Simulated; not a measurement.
## BN: quadrupole couplings from first principles

```yaml
crystal:
  lattice:
    - [2.50399, 0.00000, 0.00000]
    - [-1.25200, 2.16852, 0.00000]
    - [0.00000, 0.00000, 6.66120]
  atoms:
    - { symbol: B, position: [0.33333, 0.66667, 0.25000] }
    - { symbol: B, position: [0.66667, 0.33333, 0.75000] }
    - { symbol: N, position: [0.33333, 0.66667, 0.75000] }
    - { symbol: N, position: [0.66667, 0.33333, 0.25000] }
```

Atom numbers follow the list: B1, B2, N3, N4.

The cell is COD entry 9008997, as deposited and not checked against the literature; nothing was relaxed.

Levels of theory: DFT, PBE, all-electron PAW with datasets made for the crystal, scalar-relativistic; DFT, PBE, PAW with the program's default frozen-core files, scalar-relativistic.

For the crystal-made all-electron datasets (AE datasets): a Γ-centred 11×11×4 k mesh, Fermi–Dirac smearing of 0.02 eV, cutoff 580 eV (chosen by the program for this cell), no spin polarisation. PAW takes a cutoff of 420 eV at this cell. The runs share mesh, smearing and spin set-up.

At some sites the methods part by over 20 %, so those gradients aren't settled.

Vzz is the principal value of largest size of the traceless field-gradient tensor, in 10²¹ V/m², and η = (Vxx − Vyy)/Vzz with |Vzz| ≥ |Vyy| ≥ |Vxx|.

```tsv
site	site symmetry	Vzz (η), AE datasets	Vzz (η), PAW
B1	-6m2	2.90 (η = 0.00)	?
N3	-6m2	?	-0.33 (η = 0.00)
```

Problem. What belongs in the row "B1", column "Vzz (η), PAW"?

Solution. 2.82 (η = 0.00).

Problem. Give the missing entry: row "N3", column "Vzz (η), AE datasets".

Solution. -0.16 (η = 0.00).

Problem. Taking Q(B-10) = 0.0846 b, what quadrupole coupling constant follows at B1 from AE datasets?

Solution. Cq = eQVzz/h = 24.180 MHz × 0.0846 × (2.90) = 5.93 MHz.

Of two timed runs behind this (inputs of 4 atoms), the shorter took 13 s of wall time and the longer 42 s, on one thread of Intel Xeon Platinum 8488C (Sapphire Rapids), where recorded. Some hosts were shared, and the program was a development build.
